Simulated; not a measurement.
**Ga: a short trajectory by PAW and LAPW**

How do the atoms of Ga move (15 steps of 3 fs at constant energy, with velocities drawn for 300 K), by PAW and LAPW? Both runs start alike, so that frozen cores can be judged against all electrons.

Method: DFT PBEsol, scalar-relativistic.

## (1) The starting structure

The cell holds 4 atoms (Ga4): a = 4.448 Å, b = 4.448 Å, c = 4.524 Å, α = 90.00°, β = 90.00°, γ = 118.89°.

Structure file:

```cif
data_structure
_symmetry_space_group_name_H-M 'P 1'
_symmetry_Int_Tables_number 1
_cell_length_a 4.4483
_cell_length_b 4.4483
_cell_length_c 4.5240
_cell_angle_alpha 90.000
_cell_angle_beta 90.000
_cell_angle_gamma 118.885
_cell_volume 78.38
loop_
_atom_site_label
_atom_site_type_symbol
_atom_site_fract_x
_atom_site_fract_y
_atom_site_fract_z
_atom_site_occupancy
Ga1 Ga 0.84510 0.15490 0.08100 1
Ga2 Ga 0.65490 0.34510 0.58100 1
Ga3 Ga 0.15490 0.84510 0.91900 1
Ga4 Ga 0.34510 0.65490 0.41900 1
```

The geometry is a database entry used as it stands. It may stem from high pressure or temperature, or be incomplete, so it serves as a test cell.

## (2) PAW with frozen cores

Input file input.yaml:

```yaml
crystal:
  lattice:
    - [2.2615, -3.8305, 0.0]
    - [2.2615, 3.8305, 0.0]
    - [0.0, 0.0, 4.524]
  atoms:
    - { symbol: Ga, position: [0.8451, 0.1549, 0.081] }
    - { symbol: Ga, position: [0.6549, 0.3451, 0.581] }
    - { symbol: Ga, position: [0.1549, 0.8451, 0.919] }
    - { symbol: Ga, position: [0.3451, 0.6549, 0.419] }
kpoints:
  mp_grid: { grid: [5, 5, 4] }
scf:
  occupations: { method: fermi_dirac, width: 0.08 }
hamiltonian:
  xc: pbesol
  pseudopotentials: { kind: paw }
output:
  forces: true
  stress: true
md:
  timestep: 3.0
  n_steps: 15
  ensemble: nve
  temperature: 300
  initial_velocities: maxwell_boltzmann
  seed: 854718
```

Launch:

```console
$ dft run input.yaml --threads 2 --pin off --max-ram 6144MiB --backend cpu --events-out ev --progress --plain --runs-dir out
```

## (6) All-electron LAPW

Edit input.yaml of step 2 so:

```diff
@@ -16,3 +16,3 @@
   xc: pbesol
-  pseudopotentials: { kind: paw }
+  pseudopotentials: { kind: all_electron, lapw: { basis_error: 0.001 } }
 output:
```

(Steps that only read results are left out.)

What does the calculation give? Wanted: PAW: temperature, first and last step; PAW: temperature, second half; PAW: potential energy, second half; PAW: largest change of the total energy; PAW: mean square displacement, second half; LAPW: temperature, first and last step; LAPW: temperature, second half; LAPW: potential energy, second half; LAPW: largest change of the total energy.

The runs gave:

| quantity | value |
| --- | --- |
| PAW: length | 15 steps of 3 fs |
| PAW: temperature, first and last step | 300 and 100 K |
| PAW: temperature, second half | mean 170 K, from 100 to 243 K |
| PAW: potential energy, second half | +13 meV/atom from this run's first step |
| PAW: largest change of the total energy | 0.03 meV/atom |
| PAW: mean square displacement, second half | Ga 0.008 Å² |
| LAPW: length | 15 steps of 3 fs |
| LAPW: temperature, first and last step | 300 and 100 K |
| LAPW: temperature, second half | mean 170 K, from 100 to 243 K |
| LAPW: potential energy, second half | +13 meV/atom from this run's first step |
| LAPW: largest change of the total energy | 0.03 meV/atom |
| LAPW: mean square displacement, second half | Ga 0.008 Å² |

In words: The temperature starts at 300 K and averages 170 K in the second half, where it still falls, from 243 to 100 K. The total energy strays from its start by at most 0.03 meV/atom, 0.1 % of the mean kinetic energy, so a step of 3 fs is short enough over this time. No atom gets farther than 0.14 Å from its start, with the drift of the whole removed, against a typical distance of 2.5 Å between sites at the start. From the same start the temperatures of the two runs stay within 0.4 K of each other. Averages from a run of 45 fs with 4 atoms are rough. LAPW took about 8 times as long as PAW (3.8 min against 30 s, on a shared host and with the outputs that each input asks for).

Hardware for the timed runs behind this: 2 threads of Intel Xeon 6975P-C (Granite Rapids). The machines were shared, and the program was a development build.
